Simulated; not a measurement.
## Sc2S3O12: O-17 NMR of the central transition

Cell: an entry of the Crystallography Open Database (COD), ions relaxed with PBE at fixed cell.

Space group R-3c:H (No. 167); a = 8.7071, c = 22.4700 Å, γ = 120.00°.

| site | Wyckoff | site symmetry | x | y | z |
| --- | --- | --- | --- | --- | --- |
| Sc | 12c | 3. | 0.0000 | 0.0000 | 0.6424 |
| S | 18e | .2 | 0.0441 | 0.6667 | 0.9167 |
| O11 | 36f | 1 | 0.8665 | 0.5067 | 0.9201 |
| O23 | 36f | 1 | 0.7987 | 0.9841 | 0.1958 |

One atom of each set is listed; the run and its k-mesh use a cell of 34 atoms with edges of 9.02, 9.02, 9.02 Å.

Computed with an electronic-structure code: DFT, PBE, plane waves and PAW, scalar-relativistic, 420 eV cutoff, Γ-centred 4×4×4 k-points, Fermi–Dirac smearing 0.02 eV.

O-17 has I = 5/2 and Q = -25.58 mb (Pyykkö 2018); at 11.7 T its Larmor frequency is ν₀ = 67.6 MHz. Only the quadrupole interaction is simulated: positions count from each site's isotropic chemical shift, and J coupling is left out, as are shift anisotropy and dipolar coupling, which fast spinning averages.

Task: What does the O-17 spectrum (fast magic-angle spinning) show for each site?

Result: 

```
site                                first shell  C_Q (MHz)     η  P_Q (MHz)  δ_QIS (ppm)  breadth (kHz)
 O11  1 S at 1.48 Å, 1 Sc at 2.06 Å, angle 146°      -8.48  0.05       8.48        -94.6           13.9
 O23  1 S at 1.48 Å, 1 Sc at 2.07 Å, angle 158°      -8.68  0.04       8.68        -99.0           14.5
```

δ_QIS = −(ν_Q²/30ν₀²)[I(I+1) − 3/4](1 + η²/3) × 10⁶ ppm with ν_Q = 3|C_Q|/[2I(2I−1)]; it falls as 1/B₀² in ppm, and the breadth as 1/B₀ in kHz.

At O11 and O23 V_zz points along the shorter of its two bonds, to S (within 3°) in each case.

Cost: the run behind this (34 atoms in its input) needed 6.5 min of wall time on one thread of Intel Xeon Platinum 8488C (Sapphire Rapids). Launch command: `dft run input.yaml --threads 1 --pin off --max-ram 3072MiB --backend cpu --events-out ev --progress --plain --runs-dir out`. The host was shared with other jobs. The program was a development build.
